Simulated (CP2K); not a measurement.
A run of CP2K 2026.2 is set up as follows.

Contents of lasb_scf.inp:

```
&GLOBAL
  PROJECT lasb_scf
  RUN_TYPE ENERGY_FORCE
  PRINT_LEVEL LOW
&END GLOBAL
&FORCE_EVAL
  METHOD QS
  STRESS_TENSOR ANALYTICAL
  &DFT
    BASIS_SET_FILE_NAME BASIS_MOLOPT_UCL
    BASIS_SET_FILE_NAME BASIS_MOLOPT
    POTENTIAL_FILE_NAME GTH_POTENTIALS
    PLUS_U_METHOD MULLIKEN
    &MGRID
      CUTOFF 450
      REL_CUTOFF 60
      NGRIDS 4
    &END MGRID
    &QS
      METHOD GPW
      EPS_DEFAULT 1.0E-10
    &END QS
    &KPOINTS
      SCHEME MONKHORST-PACK 5 5 6
      GAMMA_CENTERED T
      SYMMETRY T
      SYMMETRY_BACKEND SPGLIB
    &END KPOINTS
    &SCF
      SCF_GUESS ATOMIC
      EPS_SCF 1.0E-6
      MAX_SCF 100
      ADDED_MOS 15
      CHOLESKY OFF
      EPS_EIGVAL 1.0E-7
      &DIAGONALIZATION ON
        ALGORITHM STANDARD
      &END DIAGONALIZATION
      &MIXING ON
        METHOD BROYDEN_MIXING
        ALPHA 0.4
        BETA 1.5
        NBUFFER 8
      &END MIXING
      &SMEAR ON
        METHOD FERMI_DIRAC
        ELECTRONIC_TEMPERATURE 580.23
      &END SMEAR
    &END SCF
    &XC
      &XC_FUNCTIONAL
        &GGA_X_PBE
        &END GGA_X_PBE
        &GGA_C_PBE
        &END GGA_C_PBE
      &END XC_FUNCTIONAL
    &END XC
    &PRINT
      &KPOINTS ON
      &END KPOINTS
      &MULLIKEN ON
      &END MULLIKEN
      &MO ON
        ENERGIES T
        OCCUPATION_NUMBERS T
        &EACH
          QS_SCF 0
        &END EACH
        ADD_LAST NUMERIC
      &END MO
      &E_DENSITY_CUBE ON
        STRIDE 1
      &END E_DENSITY_CUBE
      &V_HARTREE_CUBE ON
        STRIDE 1
      &END V_HARTREE_CUBE
      &ELF_CUBE ON
        STRIDE 1
      &END ELF_CUBE
    &END PRINT
  &END DFT
  &SUBSYS
    &CELL
      A 4.1704960000 0.0000000000 0.0000000000
      B 0.0000000000 4.1704960000 0.0000000000
      C 0.0000000000 0.0000000000 3.5037070000
      PERIODIC XYZ
    &END CELL
    &COORD
      La  0.0000000000 0.0000000000 0.0000000000
      Sb  2.0852480000 2.0852480000 1.7518535000
    &END COORD
    &KIND La
      BASIS_SET DZVP-MOLOPT-SR-GTH-q11
      POTENTIAL GTH-PBE-q11
      &DFT_PLUS_U
        L 3
        U_MINUS_J [eV] 8.0
      &END DFT_PLUS_U
    &END KIND
    &KIND Sb
      BASIS_SET DZVP-MOLOPT-SR-GTH-q5
      POTENTIAL GTH-PBE-q5
    &END KIND
    &PRINT
      &ATOMIC_COORDINATES ON
      &END ATOMIC_COORDINATES
      &CELL ON
      &END CELL
    &END PRINT
  &END SUBSYS
  &PRINT
    &FORCES ON
    &END FORCES
    &STRESS_TENSOR ON
    &END STRESS_TENSOR
  &END PRINT
&END FORCE_EVAL
```

Potentials or basis: GTH_POTENTIALS La GTH-PBE-q11, Sb GTH-PBE-q5; DZVP-MOLOPT-SR-GTH basis.

Run with:

```sh
$ OMP_NUM_THREADS=1 cp2k.psmp -i lasb_scf.inp -o lasb_scf.out
```

Estimate the band gap on the k mesh.

none (metal or under the smearing width).

Predict the Mulliken charges.

La +0.11; Sb -0.11 e.

Caveat: this program's U acts on Mulliken populations of all basis functions of the shell, so it isn't the U of plane-wave codes; energies scatter by some meV and the pressure isn't listed; the basis of atomic orbitals isn't converged, which shifts pressures, moduli and gaps; U without spin polarisation on a metal has little footing; the U is typed as a test and isn't derived for this compound. Spin-orbit coupling is left out, which matters for the levels of La, Sb.

Time and hardware: the PBE+U single point behind this (2 atoms in its input) took 77 s (wall time) on one thread of Arm Neoverse N1. The host was shared with other jobs, which can slow a run.
